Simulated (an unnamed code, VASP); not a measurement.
## Cross-check of Al35WN36 (W_Al) between VASP and the unnamed code

Aim: how closely do two programs agree when they are given the same cell, functional and k mesh? Of the first pair: The structure shown is the start of the unnamed-code relaxation below; VASP solves that cell, so the two are compared at the walk's first step.

Main program and level: unnamed code; plane waves, with VASP 6.6.1 beside it; r2SCAN.

## 1. Set-up

The cell holds 72 atoms: 35 Al, 36 N and 1 W. Its edges and angles: a = 9.320 Å, b = 9.320 Å, c = 9.956 Å, α = 90.0°, β = 90.0°, γ = 120.0°. It derives from AlN (AlN (P6_3mc)). Nearest the centre at fractional (0.444, 0.556, 0.500): W72 at 0.05 Å, N52 at 1.85 Å, N55 at 1.90 Å, N40 at 1.92 Å, N56 at 1.93 Å, Al7 at 3.03 Å, Al17 at 3.03 Å, Al20 at 3.05 Å.

Coordinates:

```
Al N W
1.0
     9.31957    0.00000    0.00000
    -4.65978    8.07098    0.00000
     0.00000    0.00000    9.95648
Al N W
35 36 1
Cartesian
  1.5180 0.9193 2.4578
  0.0076 1.8249 5.0125
  1.5366 0.8497 7.4612
  -0.0449 1.7719 9.9489
  0.0156 3.6343 2.4800
  -1.5608 4.4432 4.9461
  0.0085 3.6251 7.4320
  -1.5394 4.5015 0.0407
  -1.5575 6.3272 2.4828
  -3.0976 7.1602 4.9271
  -1.5220 6.2428 7.4814
  -3.1038 7.2224 9.9395
  4.6387 0.9417 2.4793
  3.1406 1.8079 5.0080
  4.6653 0.8733 7.5072
  3.1461 1.7631 9.9561
  3.0739 3.6242 2.4928
  3.1500 3.5911 7.4390
  1.5884 4.4504 9.9403
  1.5767 6.2947 2.5258
  0.0293 7.2147 4.9757
  1.5038 6.2842 7.4652
  -0.0064 7.2203 0.0144
  7.7977 0.8583 2.4795
  6.2165 1.7711 4.9297
  7.8052 0.8813 7.4361
  6.1679 1.7878 9.9318
  6.2301 3.6201 2.5186
  4.6903 4.5023 4.9392
  6.2129 3.5422 7.4414
  4.6704 4.5078 9.9099
  4.6543 6.2932 2.5323
  3.1414 7.1928 5.0049
  4.6717 6.3210 7.4419
  3.0789 7.1739 0.0377
  1.5070 0.8778 4.3846
  -0.0059 1.8361 1.8701
  1.5125 0.9158 9.3413
  -0.0134 1.7698 6.9158
  -0.0085 3.5691 4.3389
  -1.5850 4.4989 1.8601
  0.0260 3.5462 9.3509
  -1.5039 4.4760 6.8726
  -1.5051 6.2870 4.3945
  -3.1535 7.1850 1.9089
  -1.5547 6.2760 9.4130
  -3.1507 7.1761 6.8507
  4.7041 0.8864 4.3642
  3.0860 1.7971 1.8502
  4.6163 0.9037 9.3868
  3.1112 1.7448 6.8637
  3.0753 3.6231 4.3697
  1.5079 4.4664 1.9075
  3.1460 3.5849 9.3324
  1.5977 4.5067 6.8720
  1.5817 6.3185 4.3832
  -0.0234 7.1534 1.8567
  1.5966 6.2661 9.3408
  -0.0163 7.1456 6.8363
  7.7851 0.9386 4.3648
  6.2300 1.7682 1.8561
  7.8031 0.9287 9.3744
  6.2087 1.7525 6.8457
  6.2211 3.5975 4.3366
  4.6845 4.4844 1.8522
  6.1758 3.5539 9.3662
  4.6517 4.4555 6.9143
  4.6188 6.2749 4.3563
  3.1272 7.1432 1.9290
  4.6726 6.2306 9.3750
  3.0897 7.1859 6.8283
  1.5996 4.4934 4.9582
```

## 2. The unnamed code: relaxation, r2SCAN

The unnamed code runs on its PAW soft_1 files.

The two programs are compared at the cell with which this relaxation starts, whose forces are those of its first step.

Contents of input.yaml:

```yaml
crystal:
  lattice:
    - [9.31956554, 9.0e-08, 0.0]
    - [-4.65978284, 8.07098046, 0.0]
    - [0.0, 0.0, 9.95647772]
  atoms:
    - { symbol: Al, position: [0.22222222, 0.11111111, 0.24960167] }
    - { symbol: Al, position: [0.11111111, 0.22222222, 0.49960167] }
    - { symbol: "N", position: [0.22222222, 0.11111111, 0.44039833] }
    - { symbol: "N", position: [0.11111111, 0.22222222, 0.19039833] }
    - { symbol: Al, position: [0.22222222, 0.11111111, 0.74960167] }
    - { symbol: Al, position: [0.11111111, 0.22222222, 0.99960167] }
    - { symbol: "N", position: [0.22222222, 0.11111111, 0.94039833] }
    - { symbol: "N", position: [0.11111111, 0.22222222, 0.69039833] }
    - { symbol: Al, position: [0.22222222, 0.44444444, 0.24960167] }
    - { symbol: Al, position: [0.11111111, 0.55555556, 0.49960167] }
    - { symbol: "N", position: [0.22222222, 0.44444444, 0.44039833] }
    - { symbol: "N", position: [0.11111111, 0.55555556, 0.19039833] }
    - { symbol: Al, position: [0.22222222, 0.44444444, 0.74960167] }
    - { symbol: Al, position: [0.11111111, 0.55555556, 0.99960167] }
    - { symbol: "N", position: [0.22222222, 0.44444444, 0.94039833] }
    - { symbol: "N", position: [0.11111111, 0.55555556, 0.69039833] }
    - { symbol: Al, position: [0.22222222, 0.77777778, 0.24960167] }
    - { symbol: Al, position: [0.11111111, 0.88888889, 0.49960167] }
    - { symbol: "N", position: [0.22222222, 0.77777778, 0.44039833] }
    - { symbol: "N", position: [0.11111111, 0.88888889, 0.19039833] }
    - { symbol: Al, position: [0.22222222, 0.77777778, 0.74960167] }
    - { symbol: Al, position: [0.11111111, 0.88888889, 0.99960167] }
    - { symbol: "N", position: [0.22222222, 0.77777778, 0.94039833] }
    - { symbol: "N", position: [0.11111111, 0.88888889, 0.69039833] }
    - { symbol: Al, position: [0.55555556, 0.11111111, 0.24960167] }
    - { symbol: Al, position: [0.44444444, 0.22222222, 0.49960167] }
    - { symbol: "N", position: [0.55555556, 0.11111111, 0.44039833] }
    - { symbol: "N", position: [0.44444444, 0.22222222, 0.19039833] }
    - { symbol: Al, position: [0.55555556, 0.11111111, 0.74960167] }
    - { symbol: Al, position: [0.44444444, 0.22222222, 0.99960167] }
    - { symbol: "N", position: [0.55555556, 0.11111111, 0.94039833] }
    - { symbol: "N", position: [0.44444444, 0.22222222, 0.69039833] }
    - { symbol: Al, position: [0.55555556, 0.44444444, 0.24960167] }
    - { symbol: W, position: [0.44444444, 0.55555556, 0.49960167], spin: 3.0 }
    - { symbol: "N", position: [0.55555556, 0.44444444, 0.44039833] }
    - { symbol: "N", position: [0.44444444, 0.55555556, 0.19039833] }
    - { symbol: Al, position: [0.55555556, 0.44444444, 0.74960167] }
    - { symbol: Al, position: [0.44444444, 0.55555556, 0.99960167] }
    - { symbol: "N", position: [0.55555556, 0.44444444, 0.94039833] }
    - { symbol: "N", position: [0.44444444, 0.55555556, 0.69039833] }
    - { symbol: Al, position: [0.55555556, 0.77777778, 0.24960167] }
    - { symbol: Al, position: [0.44444444, 0.88888889, 0.49960167] }
    - { symbol: "N", position: [0.55555556, 0.77777778, 0.44039833] }
    - { symbol: "N", position: [0.44444444, 0.88888889, 0.19039833] }
    - { symbol: Al, position: [0.55555556, 0.77777778, 0.74960167] }
    - { symbol: Al, position: [0.44444444, 0.88888889, 0.99960167] }
    - { symbol: "N", position: [0.55555556, 0.77777778, 0.94039833] }
    - { symbol: "N", position: [0.44444444, 0.88888889, 0.69039833] }
    - { symbol: Al, position: [0.88888889, 0.11111111, 0.24960167] }
    - { symbol: Al, position: [0.77777778, 0.22222222, 0.49960167] }
    - { symbol: "N", position: [0.88888889, 0.11111111, 0.44039833] }
    - { symbol: "N", position: [0.77777778, 0.22222222, 0.19039833] }
    - { symbol: Al, position: [0.88888889, 0.11111111, 0.74960167] }
    - { symbol: Al, position: [0.77777778, 0.22222222, 0.99960167] }
    - { symbol: "N", position: [0.88888889, 0.11111111, 0.94039833] }
    - { symbol: "N", position: [0.77777778, 0.22222222, 0.69039833] }
    - { symbol: Al, position: [0.88888889, 0.44444444, 0.24960167] }
    - { symbol: Al, position: [0.77777778, 0.55555556, 0.49960167] }
    - { symbol: "N", position: [0.88888889, 0.44444444, 0.44039833] }
    - { symbol: "N", position: [0.77777778, 0.55555556, 0.19039833] }
    - { symbol: Al, position: [0.88888889, 0.44444444, 0.74960167] }
    - { symbol: Al, position: [0.77777778, 0.55555556, 0.99960167] }
    - { symbol: "N", position: [0.88888889, 0.44444444, 0.94039833] }
    - { symbol: "N", position: [0.77777778, 0.55555556, 0.69039833] }
    - { symbol: Al, position: [0.88888889, 0.77777778, 0.24960167] }
    - { symbol: Al, position: [0.77777778, 0.88888889, 0.49960167] }
    - { symbol: "N", position: [0.88888889, 0.77777778, 0.44039833] }
    - { symbol: "N", position: [0.77777778, 0.88888889, 0.19039833] }
    - { symbol: Al, position: [0.88888889, 0.77777778, 0.74960167] }
    - { symbol: Al, position: [0.77777778, 0.88888889, 0.99960167] }
    - { symbol: "N", position: [0.88888889, 0.77777778, 0.94039833] }
    - { symbol: "N", position: [0.77777778, 0.88888889, 0.69039833] }
  host:
    repeats: [3, 3, 2]
    atoms:
      - { symbol: Al, position: [0.66666667, 0.33333333, 0.49920333] }
      - { symbol: Al, position: [0.33333333, 0.66666667, 0.99920333] }
      - { symbol: "N", position: [0.66666667, 0.33333333, 0.88079667] }
      - { symbol: "N", position: [0.33333333, 0.66666667, 0.38079667] }
basis:
  ecutwfc: 500
  xc_grid: 2
hamiltonian:
  xc: r2scan
  pseudopotentials: { kind: paw, paw: { folder: soft_1 } }
kpoints:
  mp_grid: { grid: [1, 1, 1], shift: [0.25, 0.25, 0.25] }
magnetization:
  spin_polarized: true
  initial_magnetization: 3
  spin_locking: { lock_magnetization: hard }
scf:
  occupations: { method: fixed }
  max_iter: 60
output:
  forces: true
  charged_corrections:
    epsilon: [4.49, 4.49, 4.72]
    static_epsilon: [8.15, 8.15, 9.65]
    defect_position: [0.444444, 0.555556, 0.499602]
relax:
  f_tol: 0.02
  max_steps: 80
  random_displacement: { amplitude: 0.05, seed: 3310 }
checkpoint:
  write: "../q0_M3.relax.run"
  compress: false
  write_wavefunctions: true
  write_every: 100000
```

The run is started by

```bash
> dft run input.yaml --threads 8 --pin off --max-ram 15073MiB --backend cpu --events-out ev --progress --plain --runs-dir out
```

Numbers of over 12 decimals in the logs are rounded to 6 here.

The log of the run:

```text
Warning: This run holds its total moment fixed (magnetization.spin_locking.lock_magnetization: hard) and mixes its density by anderson or broyden (scf.mixing.algorithm, typed or taken by auto). Slabs with a fixed moment have converged under broyden above another state at the same moment, at the default mixing steps and at smaller ones, and under scf.lower_state_search: standard, light or off a state that such a mixer [...]
Engine: dft, aarch64-unknown-linux-gnu
Pseudopotentials: kind: paw
Pseudopotential: Al, paw, valence charge 3, recommended cutoff 500 eV (meta_gga), soft_1/Al.paw
Pseudopotential: N, paw, valence charge 5, recommended cutoff 500 eV (meta_gga), soft_1/N.paw
Pseudopotential: W, paw, valence charge 14, recommended cutoff 500 eV (meta_gga), soft_1/W.paw
Functional definition: r2SCAN
  parameter k0 = 0.174
  parameter k1 = 0.065
  parameter a1 = 4.9479
  exchange = r2scan_x(k0 = k0, k1 = k1, a1 = a1)
  correlation = r2scan_c
Crystal: 72 atoms, lattice volume = 748.907 Å³
Basis set: ecut = 500 eV, 18913 PW (Γ), exchange–correlation on 144×144×150 points (8 copies of the dense FFT grid, shifted against one another)
Bands: 223, of which v1, the nominal top of the filled ones, is band 150 counted from 1 (149 counted from 0)
Symmetry: 1 space group operations
k-points: 1
Non-local potential: Al, projectors of the file, l = 0: 2, l = 1: 2, l = 2: 1
Non-local potential: N, projectors of the file, l = 0: 2, l = 1: 2, l = 2: 1
Non-local potential: W, projectors of the file, l = 0: 3, l = 1: 2, l = 2: 2, l = 3: 1
PAW form: soft (Blöchl's): semilocal exchange-correlation on the pseudo side does not see the compensation charge
PAW frozen core: Al, regenerated for the run's functional (the file was generated under x = pbe(κ = 0.804, μ = 0.219515), c = pbe(β = 0.066725))
PAW frozen core: N, regenerated for the run's functional (the file was generated under x = pbe(κ = 0.804, μ = 0.219515), c = pbe(β = 0.066725))
PAW frozen core: W, regenerated for the run's functional (the file was generated under x = pbe(κ = 0.804, μ = 0.219515), c = pbe(β = 0.066725))
PAW one-centre angular grid: Al, 302 points (default); XC on 160 Gauss nodes
PAW one-centre angular grid: N, 302 points (default); XC on 160 Gauss nodes
PAW one-centre angular grid: W, 590 points (default); XC on 160 Gauss nodes
Initial density: superposition of atomic densities (chi_scale 0.1, normalization cell, long waves kept (reshape's long-wave potential 0.04 eV rms))
Starting moments: Σ|m| = 3 μB on 1 of 72 sites
Initial wavefunctions: pseudopotential atomic-orbital guess
Functional: x = r2scan, c = r2scan; τ floored in thin density (d = 2e-4 eV/Å³)
SCF iter   1: F=—  HF=-43309.664542 eV  |F-HF|=—  |Δ(HF+E_count)|=         —  Δρ=6.90e-2 (↑6.90e-2 ↓6.87e-2)  dr2=1.67e2  dr2_τ=5.00e0  dr2_m=1.36e0  M=3.000 μB ∫|m|=3.072 μB  β_m=1.20  ethr=3.10e-3  ⟨swp⟩=5.0  Hψ=1519  notcnv=0  defer=134
preconditioner: auto → Resta (q_TF=auto, 2.341 Å⁻¹)  ε∞=3.4  [insulator: Δε(μ)=0.165 eV  Ē_g=15.065 eV  n_scr=162 (ndim 8)  ℏωp=23.1 eV  f_vac=0.000  ε∞_Penn≈3.4]
spin=Collinear: Resta preconditioning applied to the charge; magnetization (m = ρ↑ − ρ↓) channel mixes plain (no charge-response kernel on spin).
SCF iter   2: F=—  HF=-43277.458250 eV  |F-HF|=—  |Δ(HF+E_count)|=    3.22e1  Δρ=3.51e-2 (↑3.51e-2 ↓3.49e-2)  dr2=4.50e1  dr2_τ=3.87e-1  dr2_m=1.89e-2  M=3.000 μB ∫|m|=3.114 μB  β_m=1.20  ethr=3.10e-3  ⟨swp⟩=3.0  Hψ=777  notcnv=0  defer=142  κ⁻¹=1.0e0(r=1)
SCF iter   3: F=—  HF=-43273.136780 eV  |F-HF|=—  |Δ(HF+E_count)|=    4.32e0  Δρ=1.78e-2 (↑1.77e-2 ↓1.78e-2)  dr2=6.01e0  dr2_τ=6.13e-2  dr2_m=1.91e-2  M=3.000 μB ∫|m|=3.140 μB  β_m=1.20  ethr=3.10e-3  ⟨swp⟩=2.5  Hψ=685  notcnv=0  defer=139  κ⁻¹=7.0e-2(r=2)
SCF iter   4: F=—  HF=-43273.771061 eV  |F-HF|=—  |Δ(HF+E_count)|=   6.34e-1  Δρ=1.19e-2 (↑1.19e-2 ↓1.19e-2)  dr2=2.15e0  dr2_τ=3.18e-2  dr2_m=2.22e-3  M=3.000 μB ∫|m|=3.142 μB  β_m=1.20  ethr=2.01e-3  ⟨swp⟩=2.0  Hψ=466  notcnv=0  defer=143  κ⁻¹=6.8e-3(r=3)
SCF iter   5: F=—  HF=-43273.966749 eV  |F-HF|=—  |Δ(HF+E_count)|=   1.96e-1  Δρ=2.12e-3 (↑2.12e-3 ↓1.94e-3)  dr2=9.28e-2  dr2_τ=1.61e-3  dr2_m=1.78e-3  M=3.000 μB ∫|m|=3.143 μB  β_m=1.20  ethr=7.20e-4  ⟨swp⟩=2.0  Hψ=318  notcnv=0  defer=141  κ⁻¹=6.6e-4(r=4)
[...]
k-point 0 ↓: bands = [... 146 lower, 6.8537, 6.9604, 11.8706, 11.9172, 12.0100, 12.2722, 12.3654, 13.2191, ... 69 higher]
--- Relaxed structure (7 steps of the walk, 6 accepted, 0 SCFs on fresh bases) ---
  F+E_penalty+E_count = -43277.52114632 eV   max|allowed force component| = 1.895e-2 eV/Å
  atoms:
    - { symbol: Al, position: [0.222373, 0.110728, 0.247851] }
    - { symbol: Al, position: [0.116283, 0.223993, 0.501086] }
    - { symbol: N, position: [0.220812, 0.108076, 0.437135] }
    - { symbol: N, position: [0.110750, 0.220822, 0.188110] }
    - { symbol: Al, position: [0.222396, 0.111013, 0.749652] }
    - { symbol: Al, position: [0.110199, 0.220762, 0.998626] }
    - { symbol: N, position: [0.222163, 0.111060, 0.939643] }
    - { symbol: N, position: [0.110179, 0.221193, 0.692450] }
    - { symbol: Al, position: [0.217835, 0.443575, 0.241812] }
    - { symbol: Al, position: [0.107273, 0.558176, 0.498952] }
    - { symbol: N, position: [0.202476, 0.439705, 0.430383] }
    - { symbol: N, position: [0.110334, 0.557408, 0.187042] }
    - { symbol: Al, position: [0.219966, 0.442163, 0.752679] }
    - { symbol: Al, position: [0.110523, 0.556877, 0.997915] }
    - { symbol: N, position: [0.221515, 0.444605, 0.942676] }
    - { symbol: N, position: [0.112118, 0.555329, 0.689479] }
    - { symbol: Al, position: [0.222585, 0.778530, 0.248950] }
    - { symbol: Al, position: [0.111740, 0.889565, 0.498558] }
    - { symbol: N, position: [0.222707, 0.778920, 0.439824] }
    - { symbol: N, position: [0.111617, 0.888706, 0.188687] }
    - { symbol: Al, position: [0.223169, 0.778512, 0.748752] }
    - { symbol: Al, position: [0.111403, 0.888918, 0.998684] }
    - { symbol: N, position: [0.222762, 0.778701, 0.938853] }
    - { symbol: N, position: [0.111588, 0.888753, 0.689258] }
    - { symbol: Al, position: [0.555547, 0.111371, 0.250894] }
    - { symbol: Al, position: [0.441524, 0.224053, 0.500921] }
    - { symbol: N, position: [0.554704, 0.112989, 0.441016] }
    - { symbol: N, position: [0.444482, 0.220781, 0.187931] }
    - { symbol: Al, position: [0.556515, 0.111255, 0.749299] }
    - { symbol: Al, position: [0.444358, 0.220825, 0.998530] }
    - { symbol: N, position: [0.556300, 0.111307, 0.939719] }
    - { symbol: N, position: [0.445213, 0.221365, 0.692172] }
    - { symbol: Al, position: [0.559598, 0.443550, 0.241835] }
    - { symbol: W, position: [0.432173, 0.531854, 0.501148] }
    - { symbol: N, position: [0.570438, 0.439983, 0.430243] }
    - { symbol: N, position: [0.444769, 0.555192, 0.192950] }
    - { symbol: Al, position: [0.555911, 0.442325, 0.752488] }
    - { symbol: Al, position: [0.445062, 0.556397, 0.999664] }
    - { symbol: N, position: [0.556339, 0.444693, 0.942486] }
    - { symbol: N, position: [0.446362, 0.558801, 0.703611] }
    - { symbol: Al, position: [0.557388, 0.780518, 0.249830] }
    - { symbol: Al, position: [0.446042, 0.891948, 0.499338] }
    - { symbol: N, position: [0.562193, 0.789779, 0.438295] }
    - { symbol: N, position: [0.444511, 0.889304, 0.189911] }
    - { symbol: Al, position: [0.558497, 0.783023, 0.752311] }
    - { symbol: Al, position: [0.444626, 0.889780, 1.000047] }
    - { symbol: N, position: [0.556337, 0.779305, 0.942504] }
    - { symbol: N, position: [0.445248, 0.889335, 0.690205] }
    - { symbol: Al, position: [0.889750, 0.111379, 0.250983] }
[...]
- { symbol: Al, position: [0.889373, 0.444937, 0.248504] }
    - { symbol: Al, position: [0.784321, 0.558211, 0.498896] }
    - { symbol: N, position: [0.889007, 0.444795, 0.438915] }
    - { symbol: N, position: [0.781418, 0.557476, 0.186953] }
    - { symbol: Al, position: [0.888787, 0.443856, 0.748481] }
    - { symbol: Al, position: [0.780082, 0.556899, 0.997858] }
    - { symbol: N, position: [0.888773, 0.444299, 0.938428] }
    - { symbol: N, position: [0.777465, 0.555347, 0.689479] }
    - { symbol: Al, position: [0.889992, 0.778568, 0.248942] }
    - { symbol: Al, position: [0.780171, 0.892197, 0.499284] }
    - { symbol: N, position: [0.889734, 0.778978, 0.439841] }
    - { symbol: N, position: [0.779376, 0.889351, 0.189855] }
    - { symbol: Al, position: [0.889248, 0.778531, 0.748722] }
    - { symbol: Al, position: [0.779031, 0.889779, 1.000063] }
    - { symbol: N, position: [0.889355, 0.778729, 0.938850] }
    - { symbol: N, position: [0.778477, 0.889366, 0.690220] }
```

Wall time 2.1 min (8 threads of Arm Neoverse V1, shared host); peak memory 2.8 GiB.

Reading the cycles: dr2 is the Hartree energy of the density residual (eV), the measure of convergence; HF is the Harris–Foulkes estimate of the energy, which meets the free energy F at convergence.

(Part 1 of 2 ends here.)

[Lines on the potential files, build, host, timing and source positions are cut from VASP's logs without a mark.]

[Logs are printed without paths, hosts, clocks, repeated set-up lines and the standing remarks that a program may print on its own settings, such as how far it seeks lower states.]

[Hosts, paths, dates, database ids (printed as entryN), source tags and the programs' standing remarks are cut or masked in the printed files.]

[VASP runs that did not converge can be left out without a line of their own.]
